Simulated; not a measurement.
A plane-wave DFT run (scalar-relativistic PAW potentials unless the input names others): input and command.

```yaml
crystal:
  lattice:
    - [3.8047739779, 0.0, 0.0]
    - [0.0, 3.8047739779, 0.0]
    - [0.0, 0.0, 5.3747659857]
  atoms:
    - { symbol: Al, position: [0.5, 0.5, 0.5] }
    - { symbol: Ga, position: [0.0, 0.0, 0.0] }
    - { symbol: P, position: [0.0, 0.5, 0.249537157] }
    - { symbol: P, position: [0.5, 0.0, 0.750462843] }
basis:
  ecutwfc: 420
kpoints:
  mp_grid: { grid: [8, 8, 6] }
hamiltonian:
  xc: pbesol
scf:
  occupations: { method: gaussian, width: 1.0 }
  max_iter: 75
output:
  forces: true
  eigenvalues: true
  stress: true
```

```bash
dft run input.yaml --threads 1 --pin off --max-ram 2560MiB --backend cpu --events-out ev --progress --plain --runs-dir out
```

Abridged log:
```
Basis set: ecut = 420 eV, 1489 PW (Γ), exchange–correlation on 54×54×72 points (8 copies of the dense FFT grid, shifted against one another)
Bands: 19, of which v1, the nominal top of the filled ones, is band 13 counted from 1 (12 counted from 0)
Symmetry: 8 space group operations
k-points: 60 of 384 (time reversal used)
SCF iter   1: F=—  HF=-5749.767756 eV  |F-HF|=—  |Δ(HF+E_count)|=         —  Δρ=4.73e-3  dr2=2.83e-2  ethr=1.77e-3  ⟨swp⟩=5.6  Hψ=6162  notcnv=0
SCF iter   2: F=—  HF=-5749.757599 eV  |F-HF|=—  |Δ(HF+E_count)|=   1.02e-2  Δρ=1.65e-3  dr2=1.71e-3  ethr=1.09e-4  ⟨swp⟩=2.7  Hψ=2266  notcnv=0
SCF iter   3: F=—  HF=-5749.757370 eV  |F-HF|=—  |Δ(HF+E_count)|=   2.29e-4  Δρ=5.38e-4  dr2=2.82e-4  ethr=6.58e-6  ⟨swp⟩=2.0  Hψ=1919  notcnv=0
SCF iter   4: F=—  HF=-5749.757328 eV  |F-HF|=—  |Δ(HF+E_count)|=   4.23e-5  Δρ=2.80e-4  dr2=6.98e-5  ethr=1.09e-6  ⟨swp⟩=2.0  Hψ=1982  notcnv=0
SCF iter   5: F=—  HF=-5749.757311 eV  |F-HF|=—  |Δ(HF+E_count)|=   1.72e-5  Δρ=7.98e-5  dr2=8.84e-6  ethr=2.69e-7  ⟨swp⟩=2.8  Hψ=2145  notcnv=0
SCF iter   6: F=—  HF=-5749.757310 eV  |F-HF|=—  |Δ(HF+E_count)|=   9.61e-7  Δρ=2.86e-5  dr2=4.08e-7  ethr=3.40e-8  ⟨swp⟩=2.1  Hψ=1441  notcnv=0
SCF iter   7: F=-5749.757310 eV  HF=-5749.757310 eV  |F-HF|=7.04e-9  |Δ(HF+E_count)|=   2.21e-7  Δρ=3.72e-6  dr2=6.90e-9  ethr=3.85e-10  ⟨swp⟩=9.0  Hψ=6463  notcnv=0
SCF 1 converged in 7 iterations: F = -5749.757310 eV  dr2 = 6.90e-9
SCF converged after 7 iterations
Free energy (F): -5749.757310 eV
Harris-Foulkes:  -5749.757310 eV  (|F-HF|=7.04e-9)
Internal energy: -5749.643877 eV  (E = F + TS)
E sigma→0 (E₀):  -5749.700593 eV
Entropy (-TS):   -0.113433 eV (-28.358 meV/atom)
Fermi energy:    7.232034 eV
--- Forces (eV/Å), atoms counted from 1 ---
  atom   1  Al     0.00000000     0.00000000     0.00000000
  atom   2  Ga     0.00000000     0.00000000     0.00000000
  atom   3  P      0.00000000     0.00000000    -0.00028288
  atom   4  P      0.00000000     0.00000000     0.00028288
--- Stress (GPa, compression-positive) ---
        3.971438       0.000000       0.000000
        0.000000       3.971438       0.000000
        0.000000       0.000000       4.018352
  P = ⅓ Tr σ = 3.9871 GPa (39.871 kbar)
```

What is wrong with this input?

The fault is a smearing of electronvolts (scf.occupations: {"method": "gaussian", "width": 0.02} → {"method": "gaussian", "width": 1.0}, the first being the value of the sound run). Setting it back cures it. The run converged all the same, with an energy at zero smearing 8.59 meV/atom above the reference's, pressure 3.99 GPa, largest force 0.000 eV/Å, gap on the mesh 1.40 eV, so convergence alone doesn't show that an input is right. A reference run on usual settings, whose relaxation ended at this geometry, converged, and the end of its own relaxation has pressure 4.02 GPa, largest force 0.002 eV/Å, gap on the mesh 1.39 eV (its cell was held, or driven to that pressure on purpose).

The run took 9.9 s on 1 thread of Arm Neoverse V2 (shared host), peak memory 0.45 GiB.